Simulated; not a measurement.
## K3MgPCO7 — ³⁹K nuclear quadrupole resonance

Cell: a computed structure from the Materials Project (it need not be an observed phase), atoms as given.

```xyz
26
Lattice="5.6525 0.0000 0.0000 0.0000 6.9291 0.0000 -0.0526 0.0000 9.6240" Properties=species:S:1:pos:R:3 pbc="T T T"
K     1.3038    1.7323    8.9137
K     4.1484    0.0897    6.9252
K     4.1484    3.3748    6.9252
K     1.4515    3.5543    2.6988
K     1.4515    6.8393    2.6988
K     4.2960    5.1968    0.7102
Mg    1.2655    5.1968    6.1758
Mg    4.3343    1.7323    3.4481
P     1.5148    1.7323    5.5255
P     4.0850    5.1968    4.0985
C     1.4065    5.1968    8.7677
C     4.1934    1.7323    0.8562
O     4.1166    1.7323    9.1835
O     0.2758    5.1968    8.1118
O     2.5056    5.1968    8.0626
O     1.3318    0.4633    6.4136
O     1.3318    3.0012    6.4136
O     2.9578    1.7323    4.9245
O     5.1226    5.1968    5.2543
O     0.4773    1.7323    4.3696
O     2.6420    5.1968    4.6994
O     4.2681    3.9279    3.2104
O     4.2681    6.4657    3.2104
O     3.0942    1.7323    1.5614
O     5.3241    1.7323    1.5122
O     1.4832    5.1968    0.4405
```

Atom numbers follow the list; atoms alike are taken as one site, whose name carries the number of the first.

All values are calculated (DFT, PBE, plane waves and PAW, scalar-relativistic, 420 eV cutoff, Γ-centred 4×3×2 k-points, Fermi–Dirac smearing 0.02 eV), not measured.

³⁹K: I = 3/2, Q = 60.30 mb (year-2017 value). Static lattice, zero field.

Sites with a gradient: K1 (atoms 1, 6; 6 O at 2.79–2.86 Å); K2 (atoms 2, 3, 4, 5; 7 O at 2.66–2.91 Å; also 1 O at 3.25 Å).

Q: The simulated spectrum has lines at 1.45, 2.61 MHz. Sort them into the sets that belong together, and say which site each set most likely comes from.

A: For I = 3/2 there is one line, ν = (|C_Q|/2)(1 + η²/3)^½. K1: 2.61 MHz (|C_Q| = 5.11 MHz, η = 0.37). K2: 1.45 MHz (|C_Q| = 2.69 MHz, η = 0.71).

The sites follow from the calculation. Like point charges on the first shell alone (each adding as 1/d³) would give the same order.

The largest force is 0.3 eV/Å, so the atoms aren't at the calculated equilibrium and relaxing them would move these values.

Time and hardware: the run behind this (26 atoms in its input) took 39 s of wall time on one thread of AMD EPYC 9R14 (Zen 4). Launch command: `dft run input.yaml --threads 1 --pin off --max-ram 2560MiB --backend cpu --events-out ev --progress --plain --runs-dir out`. The host was shared with other jobs. The program was a development build.
